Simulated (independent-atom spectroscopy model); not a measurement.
# X-ray fluorescence of P₂Pd₃S₈

Material: P₂Pd₃S₈, density 3.615 g/cm³ (from a cell in the Crystallography Open Database). Simulated primary fluorescence of a thick homogeneous sample (Sherman equation, xraylib cascade cross sections); no secondary enhancement or detector response. Only a fixed set of main lines is modelled (Kα, Kβ; from Sc Lℓ, Lη, Lα, Lβ1-4,6,15, Lγ1-3; from Gd Mα and Mβ, which are rough), and Siegbahn partners within 80 eV are merged at their weighted mean. Lines under 1 keV or 0.3 % are left out.

Conditions: 30 keV photons, incidence 30°, take-off 60° from the surface.

```csv
energy (keV),assignment,relative intensity,depth (μm)
2.838,"Pd Lα1,2",0.30,2.3
21.020,Pd Kα2,52.6,57
21.177,Pd Kα1,100.0,57
23.809,"Pd Kβ1,3",28.9,61
24.299,Pd Kβ2,4.9,62
```

The depth is the 1/e sampling depth of each line in this geometry.

No peak is listed for P, S: its lines are not excited, lie outside the range or fall under the cut.
